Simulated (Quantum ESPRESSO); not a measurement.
# P2Ru (Pnnm) in Quantum ESPRESSO: further runs, part 2 of 2

Quantum ESPRESSO 7.5.

## Step 10: Band structure, LDA

The input, pw.in:

```
&CONTROL
  calculation = 'scf'
  prefix = 'pwscf'
  outdir = './tmp'
  pseudo_dir = './pseudo'
  tprnfor = .true.
  tstress = .true.
  disk_io = 'low'
/
&SYSTEM
  ibrav = 0
  celldm(1) = 8
  nat = 6
  ntyp = 2
  ecutwfc = 45
  ecutrho = 360
  nbnd = 36
  occupations = 'smearing'
  smearing = 'fd'
  degauss = 0.00367493
/
&ELECTRONS
  conv_thr = 1.2d-09
  electron_maxstep = 120
  mixing_beta = 0.5
/
ATOMIC_SPECIES
Ru   101.0700 ru_lda_v1.2.uspp.F.UPF
P     30.9738 p_lda_v1.5.uspp.F.UPF
CELL_PARAMETERS alat
  1.2086924508872   0.0000000000000   0.0000000000000
  0.0000000000000   1.3916651829041   0.0000000000000
  0.0000000000000   0.0000000000000   0.6781518413985
ATOMIC_POSITIONS crystal
Ru     0.5000000000    0.5000000000    0.5000000000
Ru     0.0000000000    0.0000000000    0.0000000000
P      0.3383000000    0.8727000000    0.5000000000
P      0.6617000000    0.1273000000    0.5000000000
P      0.8383000000    0.6273000000    0.0000000000
P      0.1617000000    0.3727000000    0.0000000000
K_POINTS automatic
5 5 9 0 0 0
```

The input, bands.in:

```
&CONTROL
  calculation = 'bands'
  prefix = 'pwscf'
  outdir = './tmp'
  pseudo_dir = './pseudo'
  disk_io = 'low'
  verbosity = 'high'
/
&SYSTEM
  ibrav = 0
  celldm(1) = 8
  nat = 6
  ntyp = 2
  ecutwfc = 45
  ecutrho = 360
  nbnd = 36
  occupations = 'smearing'
  smearing = 'fd'
  degauss = 0.00367493
/
&ELECTRONS
  conv_thr = 1d-08
  electron_maxstep = 120
  mixing_beta = 0.5
  diago_full_acc = .true.
  startingwfc = 'random'
/
ATOMIC_SPECIES
Ru   101.0700 ru_lda_v1.2.uspp.F.UPF
P     30.9738 p_lda_v1.5.uspp.F.UPF
CELL_PARAMETERS alat
  1.2086924508872   0.0000000000000   0.0000000000000
  0.0000000000000   1.3916651829041   0.0000000000000
  0.0000000000000   0.0000000000000   0.6781518413985
ATOMIC_POSITIONS crystal
Ru     0.5000000000    0.5000000000    0.5000000000
Ru     0.0000000000    0.0000000000    0.0000000000
P      0.3383000000    0.8727000000    0.5000000000
P      0.6617000000    0.1273000000    0.5000000000
P      0.8383000000    0.6273000000    0.0000000000
P      0.1617000000    0.3727000000    0.0000000000
K_POINTS crystal
60
 0.0000000000  0.0000000000  0.0000000000 1
 0.0000000000  0.0000000000  0.0833333333 1
 0.0000000000  0.0000000000  0.1666666667 1
 0.0000000000  0.0000000000  0.2500000000 1
 0.0000000000  0.0000000000  0.3333333333 1
 0.0000000000  0.0000000000  0.4166666667 1
 0.0000000000  0.0000000000  0.5000000000 1
 0.1666666667  0.0000000000  0.5000000000 1
 0.3333333333  0.0000000000  0.5000000000 1
 0.5000000000  0.0000000000  0.5000000000 1
 0.5000000000  0.0000000000  0.4285714286 1
 0.5000000000  0.0000000000  0.3571428571 1
 0.5000000000  0.0000000000  0.2857142857 1
 0.5000000000  0.0000000000  0.2142857143 1
 0.5000000000  0.0000000000  0.1428571429 1
 0.5000000000  0.0000000000  0.0714285714 1
 0.5000000000  0.0000000000  0.0000000000 1
 0.3333333333  0.0000000000  0.0000000000 1
 0.1666666667  0.0000000000  0.0000000000 1
 0.0000000000  0.0000000000  0.0000000000 1
 0.0000000000  0.1666666667  0.0000000000 1
 0.0000000000  0.3333333333  0.0000000000 1
 0.0000000000  0.5000000000  0.0000000000 1
 0.0000000000  0.5000000000  0.0714285714 1
 0.0000000000  0.5000000000  0.1428571429 1
 0.0000000000  0.5000000000  0.2142857143 1
 0.0000000000  0.5000000000  0.2857142857 1
 0.0000000000  0.5000000000  0.3571428571 1
 0.0000000000  0.5000000000  0.4285714286 1
 0.0000000000  0.5000000000  0.5000000000 1
 0.1250000000  0.5000000000  0.5000000000 1
 0.2500000000  0.5000000000  0.5000000000 1
 0.3750000000  0.5000000000  0.5000000000 1
 0.5000000000  0.5000000000  0.5000000000 1
 0.5000000000  0.5000000000  0.4375000000 1
 0.5000000000  0.5000000000  0.3750000000 1
 0.5000000000  0.5000000000  0.3125000000 1
 0.5000000000  0.5000000000  0.2500000000 1
 0.5000000000  0.5000000000  0.1875000000 1
 0.5000000000  0.5000000000  0.1250000000 1
 0.5000000000  0.5000000000  0.0625000000 1
 0.5000000000  0.5000000000  0.0000000000 1
 0.3750000000  0.5000000000  0.0000000000 1
 0.2500000000  0.5000000000  0.0000000000 1
 0.1250000000  0.5000000000  0.0000000000 1
 0.0000000000  0.5000000000  0.0000000000 1
 0.5000000000  0.0000000000  0.0000000000 1
 0.5000000000  0.1250000000  0.0000000000 1
 0.5000000000  0.2500000000  0.0000000000 1
 0.5000000000  0.3750000000  0.0000000000 1
 0.5000000000  0.5000000000  0.0000000000 1
 0.0000000000  0.5000000000  0.5000000000 1
 0.0000000000  0.3750000000  0.5000000000 1
 0.0000000000  0.2500000000  0.5000000000 1
 0.0000000000  0.1250000000  0.5000000000 1
 0.0000000000  0.0000000000  0.5000000000 1
 0.5000000000  0.0000000000  0.5000000000 1
 0.5000000000  0.1666666667  0.5000000000 1
 0.5000000000  0.3333333333  0.5000000000 1
 0.5000000000  0.5000000000  0.5000000000 1
```

Potentials or basis: GBRV 1.5 LDA.

Command:

```console
$ OMP_NUM_THREADS=1 mpirun -n 2 pw.x -nk 2 -in pw.in > pw.out
$ OMP_NUM_THREADS=1 mpirun -n 2 pw.x -nk 2 -in bands.in > bands.out
```

pw.out:

```text
This program is part of the open-source Quantum ESPRESSO suite
     for quantum simulation of materials; please cite
[... 13 lines left out ...]
     --------------------
     sticks:   dense  smooth     PW     G-vecs:    dense   smooth      PW
     Sum        3089    1543    459                67457    23797    3859

     Using Slab Decomposition

     bravais-lattice index     =            0
     lattice parameter (alat)  =       8.0000  a.u.
     unit-cell volume          =     584.0466 (a.u.)^3
     number of atoms/cell      =            6
     number of atomic types    =            2
     number of electrons       =        52.00
     number of Kohn-Sham states=           36
     kinetic-energy cutoff     =      45.0000  Ry
     charge density cutoff     =     360.0000  Ry
     scf convergence threshold =      1.2E-09
     mixing beta               =       0.5000
     number of iterations used =            8  plain     mixing
     Exchange-correlation=  SLA  PZ   NOGX NOGC
                           (   1   1   0   0   0   0   0)

     celldm(1)=   8.000000  celldm(2)=   0.000000  celldm(3)=   0.000000
     celldm(4)=   0.000000  celldm(5)=   0.000000  celldm(6)=   0.000000

     crystal axes: (cart. coord. in units of alat)
               a(1) = (   1.208692   0.000000   0.000000 )
               a(2) = (   0.000000   1.391665   0.000000 )
               a(3) = (   0.000000   0.000000   0.678152 )

     reciprocal axes: (cart. coord. in units 2 pi/alat)
               b(1) = (  0.827340  0.000000  0.000000 )
               b(2) = (  0.000000  0.718564  0.000000 )
               b(3) = (  0.000000  0.000000  1.474596 )

     PseudoPot. # 1 for Ru read from file:
     ru_lda_v1.2.uspp.F.UPF
     Pseudo is Ultrasoft + core correction, Zval = 16.0
     Generated by new atomic code, or converted to UPF format
     Using radial grid of  967 points,  6 beta functions with:
                l(1) =   0
                l(2) =   0
                l(3) =   1
                l(4) =   1
                l(5) =   2
                l(6) =   2
     Q(r) pseudized with  8 coefficients,  rinner =    1.300   1.300   1.300
                                                       1.300   1.300

     PseudoPot. # 2 for P  read from file:
     p_lda_v1.5.uspp.F.UPF
     Pseudo is Ultrasoft + core correction, Zval =  5.0
     Generated by new atomic code, or converted to UPF format
[... 23 lines left out ...]
         5        P      tau(   5) = (   1.0132469   0.8729916   0.0000000  )
         6        P      tau(   6) = (   0.1954456   0.5186736   0.0000000  )

     number of k points=    45  Fermi-Dirac smearing, width (Ry)=  0.0037
                       cart. coord. in units 2pi/alat
        k(    1) = (   0.0000000   0.0000000   0.0000000), wk =   0.0088889
        k(    2) = (   0.0000000   0.0000000   0.1638440), wk =   0.0177778
        k(    3) = (   0.0000000   0.0000000   0.3276880), wk =   0.0177778
        k(    4) = (   0.0000000   0.0000000   0.4915320), wk =   0.0177778
        k(    5) = (   0.0000000   0.0000000   0.6553760), wk =   0.0177778
        k(    6) = (   0.0000000   0.1437127   0.0000000), wk =   0.0177778
[... 37 lines left out ...]
        k(   44) = (   0.3309361   0.2874255   0.4915320), wk =   0.0711111
        k(   45) = (   0.3309361   0.2874255   0.6553760), wk =   0.0711111

     Dense  grid:    67457 G-vectors     FFT dimensions: (  60,  72,  36)

     Smooth grid:    23797 G-vectors     FFT dimensions: (  48,  48,  24)

     Initial potential from superposition of free atoms

     starting charge      49.9994, renormalised to      52.0000

     negative rho (up, down):  1.346E-01 0.000E+00
     Starting wfcs are   42 randomized atomic wfcs

     Self-consistent Calculation

     iteration #  1     ecut=    45.00 Ry     beta= 0.50
     Davidson diagonalization with overlap
     ethr =  1.00E-02,  avg # of iterations =  4.7

     negative rho (up, down):  1.351E-01 0.000E+00
[... 76 lines left out ...]
     iteration # 10     ecut=    45.00 Ry     beta= 0.50
     Davidson diagonalization with overlap
     ethr =  7.58E-12,  avg # of iterations = 10.4

     negative rho (up, down):  1.348E-01 0.000E+00

     End of self-consistent calculation

          k = 0.0000 0.0000 0.0000 (  2985 PWs)   bands (ev):

   -58.4861 -58.4855 -28.7067 -28.7028 -28.5467 -28.5455 -28.3975 -28.3906
    -0.3203   1.5755   3.9958   4.5778   7.0753   8.1769   8.7005   9.5711
     9.9607  10.7588  10.7704  11.3764  11.6185  11.6900  12.4885  12.8695
    13.1687  13.4336  15.2639  16.7744  17.1575  17.6486  18.4069  19.5295
    20.2916  20.4596  20.7074  21.4352
[... 347 lines left out ...]
   -58.4597 -58.4597 -28.8467 -28.8467 -28.6659 -28.6658 -28.3645 -28.3643
     2.6953   2.7565   5.3881   5.5033   7.4800   7.5561   8.4547   8.6199
     9.5032   9.6602  10.1479  10.4363  11.4782  11.8017  12.1054  12.2007
    13.2223  13.2769  15.1490  15.2500  16.4892  16.5319  17.8338  18.3936
    18.8753  19.7785  20.0797  20.3853

     the Fermi energy is    13.8788 ev

!    total energy              =    -451.43673147 Ry
     estimated scf accuracy    <          1.2E-10 Ry
     smearing contrib. (-TS)   =      -0.00000548 Ry
     internal energy E=F+TS    =    -451.43672599 Ry

     The total energy is F=E-TS. E is the sum of the following terms:
     one-electron contribution =    -160.58472474 Ry
     hartree contribution      =     108.04030207 Ry
     xc contribution           =     -75.73078264 Ry
     ewald contribution        =    -323.16152068 Ry

     convergence has been achieved in  10 iterations

     negative rho (up, down):  1.348E-01 0.000E+00

     Forces acting on atoms (cartesian axes, Ry/au):

     atom    1 type  1   force =     0.00000000    0.00000000    0.00000000
     atom    2 type  1   force =     0.00000000    0.00000000    0.00000000
     atom    3 type  2   force =    -0.00706289   -0.00403653   -0.00000000
     atom    4 type  2   force =     0.00706289    0.00403653   -0.00000000
     atom    5 type  2   force =    -0.00706289    0.00403653    0.00000000
     atom    6 type  2   force =     0.00706289   -0.00403653    0.00000000

     Total force =     0.016270     Total SCF correction =     0.000003

     Computing stress (Cartesian axis) and pressure

     negative rho (up, down):  1.348E-01 0.000E+00
          total   stress  (Ry/bohr**3)                   (kbar)     P=      -51.67
  -0.00037387   0.00000000   0.00000000          -55.00        0.00        0.00
   0.00000000  -0.00039277   0.00000000            0.00      -57.78        0.00
   0.00000000   0.00000000  -0.00028709            0.00        0.00      -42.23

=------------------------------------------------------------------------------=
   JOB DONE.
=------------------------------------------------------------------------------=
```

It took 3.7 min on 2 MPI ranks of Arm Neoverse V1, shared host; peak memory 0.42 GiB.

Results:

```
Free energy             : -6142.1096 eV
Pressure                : -5.2 GPa
Largest force           : 0.209 eV/Å
Band gap on the k mesh  : 0.64 eV, indirect (least direct gap 0.98 eV)
Band gap along the path : 0.47 eV, indirect (least direct gap 1.23 eV)
```

Forces on the atoms (eV/Å):
```
Ru   0.000  0.000  0.000
Ru   0.000  0.000  0.000
P   -0.182 -0.104  0.000
P    0.182  0.104  0.000
P   -0.182  0.104  0.000
P    0.182 -0.104  0.000
```

Stress tensor (GPa, compression positive):
```
-5.50  0.00  0.00
 0.00 -5.78  0.00
 0.00  0.00 -4.22
```

Levels at the corners of the path, in eV from the valence-band top:
| point | band 23 | band 24 | band 25 | band 26 | band 27 | band 28 | band 29 | band 30 |
| --- | --- | --- | --- | --- | --- | --- | --- | --- |
| Γ | -1.21 | -0.83 | -0.53 | -0.26 | 1.57 | 3.08 | 3.46 | 3.95 |
| X | -1.08 | -1.08 | -0.90 | -0.90 | 1.17 | 1.17 | 3.03 | 3.03 |
| S | -2.07 | -2.07 | -1.23 | -1.23 | 2.05 | 2.05 | 3.32 | 3.32 |
| Y | -1.04 | -1.04 | -0.51 | -0.51 | 3.81 | 3.81 | 3.87 | 3.87 |
| Γ | -1.21 | -0.83 | -0.53 | -0.26 | 1.57 | 3.08 | 3.46 | 3.95 |
| Z | -0.61 | -0.61 | -0.61 | -0.61 | 2.77 | 2.77 | 3.07 | 3.07 |
| U | -1.95 | -1.95 | 0.00 | 0.00 | 1.35 | 1.35 | 1.93 | 1.93 |
| R | -1.53 | -1.53 | -0.29 | -0.29 | 1.55 | 1.55 | 2.70 | 2.70 |
| T | -0.50 | -0.50 | -0.39 | -0.39 | 2.63 | 2.63 | 4.10 | 4.10 |
| Z | -0.61 | -0.61 | -0.61 | -0.61 | 2.77 | 2.77 | 3.07 | 3.07 |
| Y | -1.04 | -1.04 | -0.51 | -0.51 | 3.81 | 3.81 | 3.87 | 3.87 |
| T | -0.50 | -0.50 | -0.39 | -0.39 | 2.63 | 2.63 | 4.10 | 4.10 |
| U | -1.95 | -1.95 | 0.00 | 0.00 | 1.35 | 1.35 | 1.93 | 1.93 |
| X | -1.08 | -1.08 | -0.90 | -0.90 | 1.17 | 1.17 | 3.03 | 3.03 |
| S | -2.07 | -2.07 | -1.23 | -1.23 | 2.05 | 2.05 | 3.32 | 3.32 |
| R | -1.53 | -1.53 | -0.29 | -0.29 | 1.55 | 1.55 | 2.70 | 2.70 |

Caveat: the mesh misses the band edges, which the band path finds closer together. As with any semilocal functional, this LDA gap is likely too small.
